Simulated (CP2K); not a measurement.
Runs of CP2K 2026.2 on TaS2. It takes space group P6_3/mmc (No. 194, hexagonal). Conventional cell: a = 3.339 Å, b = 3.339 Å, c = 12.551 Å, α = 90.00°, β = 90.00°, γ = 120.00°. Ta (site symmetry -6m2) has 6 S at 2.47 Å as nearest neighbours. S (site symmetry 3m) has 3 Ta at 2.47 Å as nearest neighbours. The cell is a database's computed one.

```csv
level,U,PLUS_U_METHOD,gap on the mesh (eV),largest force (eV/Å)
PBEsol,-,-,none,(b)
PBEsol+U,Ta d U = 6.0 eV,MULLIKEN,none,(a)
PBEsol+U,Ta d U = 2.0 eV,MULLIKEN,none,0.02
PBEsol+U,Ta d U = 4.0 eV,MULLIKEN,none,0.03
PBEsol+U,Ta d U = 8.0 eV,MULLIKEN,none,0.06
```

Alike in all rows: task single point; potentials or basis GTH_POTENTIALS Ta GTH-PBE-q13, S GTH-PBE-q6; DZVP-MOLOPT-SR-GTH basis; no spin polarisation; cell as given; k mesh 7 × 7 × 2; smearing fermi-dirac 0.05 eV.

Task: Fill in the values left out.

Result: (a) 0.05; (b) 0.01.

Caveats: the potentials were made for another functional, which shifts forces and pressure; the basis of atomic orbitals isn't converged, which shifts pressures, moduli and gaps; this program's U acts on Mulliken populations of all basis functions of the shell, so it isn't the U of plane-wave codes (some runs); energies scatter by some meV and the pressure isn't listed (some runs); U without spin polarisation on a metal has little footing (some runs).

A k mesh can miss the band edges, and the runs leave out spin-orbit coupling on Ta.

A gap of «none» marks a metal or a gap under the smearing width.

Wall times with 6 atoms in the input: PBEsol single point, 30 s; PBEsol+U single point (4 runs), 32 to 37 s each. They ran on one thread of Arm Neoverse V2. Launch command: `OMP_NUM_THREADS=1 cp2k.psmp -i tas2_scf.inp -o tas2_scf.out`. This isn't a like-for-like benchmark. The hosts were shared with other jobs.
